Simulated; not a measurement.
Runs of the program on SrC2. Symmetry: I4/mmm, No. 139, tetragonal system. Conventional cell: a = 4.114 Å, b = 4.114 Å, c = 6.766 Å, α = 90.00°, β = 90.00°, γ = 90.00°. Sr (site symmetry 4/mmm) is surrounded by 10 C at 2.79 to 2.97 Å. C (site symmetry 4mm) has 1 C at 1.19 Å as nearest neighbours.

```tsv
task	spin	cell	target pressure (GPa)	points for each segment of the path	gap on the mesh (eV)	pressure (GPa)	largest force (eV/Å)
relaxation of cell and atoms	off	relaxed to 2 GPa	2	-	(b)	2.0	-
band structure	off	as given	-	14	1.85	5.0	6.62
relaxation of cell and atoms	off	relaxed to 10 GPa	10	-	(a)	10.0	-
band structure	SOC, no magnetisation	as given	-	14	1.85	5.0	6.62
relaxation of cell and atoms	off	relaxed	0	-	1.48	0.0	-
relaxation of cell and atoms	off	relaxed to 30 GPa	30	-	0.10	30.0	-
relaxation of cell and atoms	off	relaxed to 20 GPa	20	-	0.47	20.0	-
relaxation of cell and atoms	off	relaxed to 5 GPa	5	-	1.17	5.0	-
```

Alike in all rows: level PBEsol; potentials or basis built-in PAW; k mesh 9 × 9 × 9; cutoff (eV) 420; smearing fermi-dirac 0.05 eV.

Q: Fill in the values left out.

A: (a) 0.91; (b) 1.35.

Caveats: the PAW data sets come from PBE, with cores solved anew for the run's functional, which leaves a small shift of forces and pressure; odd divisions of the mesh miss points on the zone boundary, where band edges often lie, so the gap on the mesh can be too wide (some runs); the plane-wave basis is chosen anew once the cell has moved, so the energies of steps on either side of that aren't comparable (some runs); the k mesh misses the band edges, so the gap on the mesh is wider than the one along the path (some runs); forces of over 1 eV/Å show positions far from the minimum, so gaps and moduli don't describe the material at rest (some runs).

A k mesh can miss the band edges, and rows without SOC leave out spin-orbit coupling on Sr.

Wall-clock times with 3 atoms in the input: PBEsol band structure, 2.8 s; PBEsol cell relaxation (6 runs), 9.8 to 11 s each; PBEsol band structure with spin-orbit coupling, 17 s. They ran on 2 threads of Intel Xeon Platinum 8488C (Sapphire Rapids). Launch command: `dft run input.yaml --threads 2 --pin off --max-ram 5632MiB --backend cpu --events-out ev --progress --plain --runs-dir out`. This isn't a like-for-like benchmark. The hosts were shared, so the times are rough. The program was a development build.
